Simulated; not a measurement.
# SnO2: the effect of functional

SnO2:

```
Sn O
1.0
     1.64881    0.95194    4.89475
    -1.64881    0.95194    4.89475
     0.00000   -1.90388    4.89475
Sn O
1 2
Direct
  0.50000 0.50000 0.50000
  0.76283 0.76283 0.76283
  0.23717 0.23717 0.23717
```

Measurements of this composition are mostly on another form, of space group No. 136.

The cell isn't the ideal one: volume scaled by 1.06.

Alike in all runs:

- Program: an electronic-structure code
- Task: single point
- Potentials or basis: all-electron LAPW, scalar-relativistic
- Cutoff: 338 eV (chosen from the basis error)
- Basis error allowed: 0.002 eV/atom
- k mesh: 10 × 10 × 10
- Occupations: fermi-dirac, width 0.05 eV
- Spin: no spin polarisation

```tsv
functional	gap on the mesh (eV)	pressure (GPa)	largest force (eV/Å)
LDA	1.44	-15.3	1.18
PBEsol	?	?	?
r2SCAN	2.05	-14.0	1.18
```

Question: What does the run with functional PBEsol give?

Answer: gap on the mesh 1.53 eV; pressure -11.8 GPa; largest force 0.92 eV/Å.

Caveats: spin-orbit coupling is left out, which moves the levels of the heavy elements; forces of over 1 eV/Å show positions far from the minimum, so gaps and moduli don't describe the material at rest (some runs).

A k mesh can miss the band edges.

Runs at the PBE level aren't shown here.

Wall times with 3 atoms in the input: LDA single point, 22 s; PBEsol single point, 24 s; r2SCAN single point, 28 s. They ran on 2 threads of Arm Neoverse V1. Launch command of the longest: `dft run input.yaml --threads 2 --pin off --max-ram 6144MiB --backend cpu --events-out ev --progress --plain --runs-dir out`. Each time covers all that its run computed. The hosts were shared, and the program was a development build.
